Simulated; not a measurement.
Runs of the program on VSe2. The structure is trigonal, space group P-3m1 (No. 164). Conventional cell: a = 3.355 Å, b = 3.355 Å, c = 6.134 Å, α = 90.00°, β = 90.00°, γ = 120.00°. Se (site symmetry 3m) has 3 V at 2.47 Å as nearest neighbours. Around V (site symmetry -3m) lie 6 Se at 2.47 Å.

| spin | fixed moment (μB) | pressure (GPa) | moment (μB) | largest force (eV/Å) |
| --- | --- | --- | --- | --- |
| collinear, ferromagnetic start | 3.0 | 5.4 | 3.00 | 0.65 |
| collinear, ferromagnetic start | 1.5 | 0.7 | 1.50 | 0.27 |
| collinear, ferromagnetic start | 2.0 | 2.0 | 2.00 | 0.46 |
| collinear, ferromagnetic start | 0.5 | -1.8 | 0.50 | 0.14 |
| collinear, ferromagnetic start | 4.0 | (a) | 4.00 | 1.32 |
| collinear, program default start | 0.0 | (b) | 0.00 | 0.14 |
| collinear, ferromagnetic start | 1.0 | -0.7 | 1.00 | 0.12 |
| collinear, ferromagnetic start | 2.5 | 3.5 | 2.50 | 0.57 |

Alike in all rows: task single point; level PBEsol; potentials or basis built-in PAW; cell as given; k mesh 8 × 8 × 4; cutoff (eV) 420; smearing fermi-dirac 0.05 eV.

**Question.** Fill in the values left out.

**Answer.** (a) 10.0; (b) -2.3.

Caveats: this functional lacks dispersion, which binds the layers, so the pressure and a relaxed spacing across them are unreliable; the total moment is fixed, so each spin has its own Fermi level; the PAW data sets come from PBE, with cores solved anew for the run's functional, which leaves a small shift of forces and pressure; the thresholds are loose for stress; forces of over 1 eV/Å show positions far from the minimum, so gaps and moduli don't describe the material at rest (some runs).

Runs at the PBE level aren't shown here.

Cost: 8 timed runs behind this (PBEsol single point; inputs of 3 atoms) took 3.8 to 5.7 s of wall time each (median 5 s), on 2 threads of Arm Neoverse V1. Launch command: `dft run input.yaml --threads 2 --pin off --max-ram 5632MiB --backend cpu --events-out ev --progress --plain --runs-dir out`. The hosts were shared with other jobs. The program was a development build.
